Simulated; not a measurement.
# TiRu (Pm-3m), phonons: input and output

Method: PBEsol, all-electron LAPW, scalar-relativistic.

The cell comes from a PAW relaxation under the same functional.

Command:

```sh
dft run input.yaml --threads 1 --pin off --max-ram 3072MiB --backend cpu --events-out ev --progress --plain --runs-dir out
```

input.yaml:

```yaml
crystal:
  lattice:
    - [3.04596130097, 0.0, 0.0]
    - [0.0, 3.04596130097, 0.0]
    - [0.0, 0.0, 3.04596130097]
  atoms:
    - { symbol: Ti, position: [0.5, 0.5, 0.5] }
    - { symbol: Ru, position: [0.0, 0.0, 0.0] }
kpoints:
  mp_grid: { grid: [12, 12, 12] }
scf:
  occupations: { method: fermi_dirac, width: 0.1 }
hamiltonian:
  xc: pbesol
  pseudopotentials: { kind: all_electron, lapw: { basis_error: 0.0005 } }
phonons:
  qmesh: [2, 2, 2]
  qpath:
    path:
      - [0.0, 0.0, 0.0]
      - [0.0, 0.5, 0.0]
      - [0.5, 0.5, 0.0]
      - [0.0, 0.0, 0.0]
      - [0.5, 0.5, 0.5]
      - [0.0, 0.5, 0.0]
      - [0.5, 0.5, 0.5]
      - [0.5, 0.5, 0.0]
    npoints: 6
  temperatures: { t_min: 0, t_max: 1000, t_step: 100 }
```

Output:

```
Warning: RAYON_NUM_THREADS=1 ignored (pool sized by the plan → 1); use --threads N
LAPW: plane waves up to 9.055 Å⁻¹, error target 5.0e-4 eV per atom; small_component_spin mean_spin; Ti in spheres of 1.256 Å, 18 of its electrons in bands, Dirac shells []; Ru in spheres of 1.303 Å, 32 of its electrons in bands, ...
Engine: dft, x86_64-unknown-linux-gnu
Pseudopotentials: kind: all_electron
Pseudopotential: Ti, LAPW, valence charge 18, lapw/all_electron/scalar/gaussian/Ti, Koelling and Harmon's equation, gaussian nucleus
Pseudopotential: Ru, LAPW, valence charge 32, lapw/all_electron/scalar/gaussian/Ru, Koelling and Harmon's equation, gaussian nucleus
Functional definition: PBEsol
  exchange = pbesol_x
  correlation = pbesol_c
Crystal: 4 atoms, lattice volume = 56.520 Å³
Basis set: ecut = 312.42046957667026 eV, 733 PW (Γ), exchange–correlation at level 2
Bands: 60, of which v1, the nominal top of the filled ones, is band 50 counted from 1 (49 counted from 0)
Symmetry: 32 space group operations
k-points: 112 of 864
Non-local potential: Ti, projectors of the file, none
Non-local potential: Ru, projectors of the file, none
Initial density: superposition of atomic densities (chi_scale 0.1, normalization cell, long waves kept (reshape's long-wave potential 0.00 eV rms))
Initial wavefunctions: plane waves of lowest kinetic energy (no species holds an atomic orbital)
Functional: x = pbesol(κ = 0.804, μ = 0.12345679012345678), c = pbesol(β = 0.046)
iter 1 solved again at ethr=3.70e-3 eV; its pass at ethr=1.00e-1 eV (dr2=3.70e0 eV) is discarded
SCF iter   1: F=—  HF=-292886.858111 eV  |F-HF|=—  |Δ(HF+E_count)|=         —  Δρ=7.48e-2  dr2=3.70e0  ethr=3.70e-3  ⟨swp⟩=2.0  Hψ=40784  notcnv=0
preconditioner: auto → Kerker (q_TF=auto, 3.000 Å⁻¹)  [metal: Δε(μ)=0.112 eV  Ē_g=5.175 eV  σ=0.100 eV  W_gap=0.26  n_scr=28 (ndim 8)  ℏωp=24.2 eV  f_vac=0.000  D(μ)=0.88/eV (n_scr^D=2)]
[... 161 lines left out ...]
  E_smearing   = -0.034678  (= −TS)
  E_closure    = 0.000000  (closes the sum)
  Σ components = -292884.224712   (vs F -292884.224712, Δ=0.00e0)
  Basis errors (estimates in eV, not in F): energy 1.1e-4 per atom: plane waves 8.8e-5 (4.8e-5 summed), levels above the bands 8.2e-19, relativity 1.4e-8, radial functions 2.0e-5, core shells 1.1e-7; eigenvalues (radial functions ...
--- Forces (eV/Å), atoms counted from 1 ---
  atom   1  Ti     0.00000000     0.00000000     0.00000000
  atom   2  Ru    -0.00000000    -0.00000000     0.00000000
  atom   3  Ti     0.00000000     0.00000000     0.00000000
  atom   4  Ru    -0.00000000    -0.00000000    -0.00000000
  max |Σ_I F_I| component: 2.41e-29 eV/Å
--- Phonons: 6 displaced members + 3 references (amplitude of the first 0.01 Å, Σ member SCF iterations 60) ---
  ASR residual: 1.390e-3 → 0.000e0 eV/Å²; symmetrization residual: 6.916e-4 eV/Å²
  largest component of a force at the reference: 1.2e-29 eV/Å
  ASR residual per site (eV/Å²): 1.23e-3 1.39e-3
  Γ frequencies (cm⁻¹): 0.00 0.00 0.00 227.59 227.59 227.59
--- Phonons (by wavevector): 4 wavevectors in 3 supercells ---
  supercell 1 (2 cells, vectors [1, 0, 0], [0, 1, 0], [0, 0, 2] in multiples of the cell's): 2 displaced members by 0.01 Å; free energy -292884.224712 eV; taken off its force constants: by the sum rule 6.7e-4, by the ...
  symmetry images taken by strict's conditions (phonons.symmetry_images: auto; settled by no image being taken that strict refuses)
  supercell 2 (2 cells, vectors [1, 0, 0], [0, 1, -1], [0, 0, 2] in multiples of the cell's): 2 displaced members by 0.01 Å; free energy -292884.224712 eV; taken off its force constants: by the sum rule 2.1e-4, by the ...
  symmetry images taken by strict's conditions (phonons.symmetry_images: auto; settled by no image being taken that strict refuses)
  supercell 3 (2 cells, vectors [0, 1, -1], [-1, 1, 0], [0, 0, 2] in multiples of the cell's): 2 displaced members by 0.01 Å; free energy -292884.224712 eV; taken off its force constants: by the sum rule 1.4e-3, by the ...
  symmetry images taken by strict's conditions (phonons.symmetry_images: auto; settled by no image being taken that strict refuses)
  q = [0.0000, 0.0000, 0.0000] (star 1, supercell 1; hermiticity 0.00e0, symmetrization 4.56e-6): -0.00 -0.00 -0.00 227.59 227.59 227.59
  q = [0.0000, 0.0000, -0.5000] (star 3, supercell 1; hermiticity 1.48e-16, symmetrization 1.47e-16): 167.59 167.59 172.13 172.13 221.54 378.68
  q = [0.0000, -0.5000, -0.5000] (star 3, supercell 2; hermiticity 1.18e-16, symmetrization 8.92e-16): 167.83 191.87 203.71 203.71 293.94 293.94
  q = [-0.5000, -0.5000, -0.5000] (star 1, supercell 3; hermiticity 1.27e-16, symmetrization 5.54e-16): 228.81 228.81 228.81 278.94 278.94 278.94
  joined force constants: q→R imaginary residual 8.75e-18
  density of states and harmonic sums: on the 20×20×20 q-mesh, interpolated from the force constants of a 2×2×2 supercell (no non-analytic term)
  largest difference from the sums on the solved wave vectors: F 5.63e-2 eV, S 8.85e-5 and C_V 3.23e-5 eV/K
```

The calculation finished and met its thresholds.

**Phonons on the q mesh**

Harmonic phonons of a crystal by Kohn-Sham DFT at the given cell, standard atomic masses, acoustic sum rule imposed; negative wavenumbers are unstable modes; one row a degenerate set, branches counted upwards.

* Unstable phonons: no

```tsv
point	q a (r.l.u.)	q b (r.l.u.)	q c (r.l.u.)	branch	phonon wavenumber (cm⁻¹)	degeneracy
Gamma	0	0	0	4	227.6	3
X	0.5	0	0	1	167.6	2
X	0.5	0	0	3	172.1	2
X	0.5	0	0	5	221.5	1
X	0.5	0	0	6	378.7	1
M	0.5	0.5	0	1	167.8	1
M	0.5	0.5	0	2	191.9	1
M	0.5	0.5	0	3	203.7	2
M	0.5	0.5	0	5	293.9	2
R	0.5	0.5	0.5	1	228.8	3
R	0.5	0.5	0.5	4	278.9	3
```

**Harmonic thermodynamics**

Sums over wave vectors interpolated from the q mesh.

```json
{
 "Zero point energy": "40.52 meV/atom"
}
```

```csv
temperature (K),phonon heat capacity (k_B/atom),phonon entropy (k_B/atom),phonon free energy (meV/atom)
100,1.441,0.6859,38.87
200,2.438,2.066,26.82
300,2.728,3.12,4.26
400,2.842,3.922,-26.23
500,2.898,4.563,-62.88
600,2.928,5.095,-104.6
700,2.947,5.547,-150.5
800,2.959,5.942,-200
900,2.968,6.291,-252.7
1000,2.974,6.604,-308.3
```

### Zone-centre phonons

Optical zone-centre levels upwards with Mulliken labels, activity, and the element with most of the kinetic energy.

* Point group: m-3m

| number | phonon wavenumber (cm⁻¹) | label | infrared | raman | lead element |
| --- | --- | --- | --- | --- | --- |
| 1 | 227.6 | T1u | yes | no | Ti |

Known limits: responses of metals move with mesh and smearing; coarse q mesh; activity by symmetry alone, a metal screens infrared modes.

Cost: 21 min on 1 thread of AMD EPYC 9R45 96-Core Processor (Zen 5) (shared host), peak memory 2.5 GiB.
